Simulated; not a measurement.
What a change of settings does to a run on CdAg

The cell is COD entry 9008796, as deposited and not checked against the literature; nothing was relaxed. The listed cell was then made from it by scaling, straining or moving an atom.

First run: DFT, PBE, all-electron PAW with datasets made for the crystal, scalar-relativistic.

Command: `dft run input.yaml --threads 1 --pin off --max-ram 2048MiB --backend cpu --events-out ev --progress --plain --runs-dir out` The run took 23 s on 1 thread of Arm Neoverse V1, on a shared host, peak memory 0.68 GiB.

```yaml
crystal:
  lattice:
    - [3.33, 0.01665, 0.01665]
    - [0.01665, 3.33, 0.01665]
    - [0.01665, 0.01665, 3.33]
  atoms:
    - { symbol: Cd, position: [0.5, 0.5, 0.5] }
    - { symbol: Ag, position: [0.0, 0.0, 0.0] }
kpoints:
  mp_grid: { grid: [12, 12, 12] }
scf:
  occupations: { method: fermi_dirac, width: 0.05 }
hamiltonian:
  xc: pbe
  pseudopotentials: { kind: all_electron, datasets: crystal }
output:
  forces: true
  stress: true
  eigenvalues: true
  efg: { contact_densities: true }
```

Result: converged; pressure 4.44 GPa; 8 SCF iterations.

A second input differs as follows:

```diff
@@ -11,4 +11,5 @@
 scf:
   occupations: { method: fermi_dirac, width: 0.05 }
+  max_iter: 50
 hamiltonian:
   xc: pbe
@@ -19,3 +20,4 @@
   eigenvalues: true
   efg: { contact_densities: true }
+total_charge: -6
```

Problem. What is wrong with it, and what does the program do?

Solution. The fault is a charge that the system can't hold (a charged periodic cell is solved on a neutralising background, which makes energy and pressure unphysical). The run converged; pressure 116.1 GPa; 12 SCF iterations. Such numbers aren't properties of the crystal. The log ends:
```
  It holds what live shells' own plane waves past their cutoff add
--- PAW observables at the nuclei: V_zz in 10²¹ V/m², potentials from the cell's mean, atoms counted from 1 ---
  atom   1  Cd V_zz =    -0.639046   η = 0.0000   by run symmetry: allowed
            electrostatic potential = -7715.141425 V   contact ρ = 1036070.844014 e/Å³
  atom   2  Ag V_zz =    -0.277087   η = 0.0000   by run symmetry: allowed
            electrostatic potential = -7484.750073 V   contact ρ = 948551.906908 e/Å³
--- Band table (eV; the first three rows and the last of 189) ---
  k-point 0: bands = ["7.4482", "8.1524", "8.1524", "9.0860", "9.0860", "9.1296", "12.5844", "12.5844", "13.7288", "13.7537", "13.7537", "21.3112", "21.3112", "21.3513", "26.4538", "27.3560", "27.3560", "32.2708", "32.2708"]
  k-point 1: bands = ["7.5549", "8.1717", "8.1947", "9.0750", "9.0865", "9.1265", "12.5623", "12.6058", "13.6672", "13.6816", "13.7330", "20.5447", "21.5254", "21.5484", "26.7197", "27.3655", "28.0105", "31.9721", "32.3190"]
  k-point 2: bands = ["7.8537", "8.2256", "8.3306", "9.0450", "9.0658", "9.1407", "12.5006", "12.6584", "13.4928", "13.4968", "13.6932", "18.9837", "22.1347", "22.1468", "26.8060", "27.3949", "29.9333", "31.2261", "32.2646"]
  k-point 188: bands = ["8.4605", "8.4628", "8.4628", "9.5372", "9.5372", "11.7306", "11.7493", "11.7493", "14.0005", "14.0005", "19.0564", "20.4360", "20.6075", "20.6075", "20.8396", "21.1297", "21.1297", "21.1507", "41.9049"]
  guard bands above this table: 0 of the run's 19 bands, where the rule asks 2: the bands that hold charge and the lowest empty level above them stay in the table. A level can be missing at the table's top as with no guard band: raise scf.n_extra_bands
```
